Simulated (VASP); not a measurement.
A run of VASP 6.6.1 is set up as follows.

Contents of INCAR:

```
  PREC = Accurate
  ENCUT = 520
  EDIFF = 1E-7
  ISMEAR = -1
  SIGMA = 0.05
  LREAL = False
  LASPH = True
  NELM = 100
  ALGO = Normal
  ISIF = 2
  LWAVE = False
  LCHARG = False
  GGA = PE
  NBANDS = 19
```

Contents of KPOINTS:

```
Automatic mesh
0
Gamma
  7 7 9
```

POSCAR

```
CaF2
1.0
    3.7495730000      0.0000000000      0.0000000000
    0.0000000000      3.7495730000      0.0000000000
    0.0000000000      0.0000000000      3.0228940000
Ca F
1 2
Direct
    0.0000000000      0.0000000000      0.5000000000
    0.5000000000      0.0000000000      0.0000000000
    0.0000000000      0.5000000000      0.0000000000
```

Potentials or basis: VASP PAW PBE potentials, release 64 (Ca_sv, F).

Command:

```sh
$ cat potpaw_PBE.64/Ca_sv/POTCAR potpaw_PBE.64/F/POTCAR > POTCAR
$ mpirun -np 1 vasp_std > vasp.out
```

Q: Predict the pressure.

A: 0.0 GPa.

Q: Predict the band gap on the k mesh.

A: 5.20 eV, indirect (least direct gap 5.74 eV).

Caveat: an odd mesh through Γ misses points on the zone boundary, where band edges often lie.

Time and hardware: the PBE single point behind this (3 atoms in its input) took 30 s of wall time on one MPI rank of Intel Xeon Platinum 8488C (Sapphire Rapids). The host was shared with other jobs.
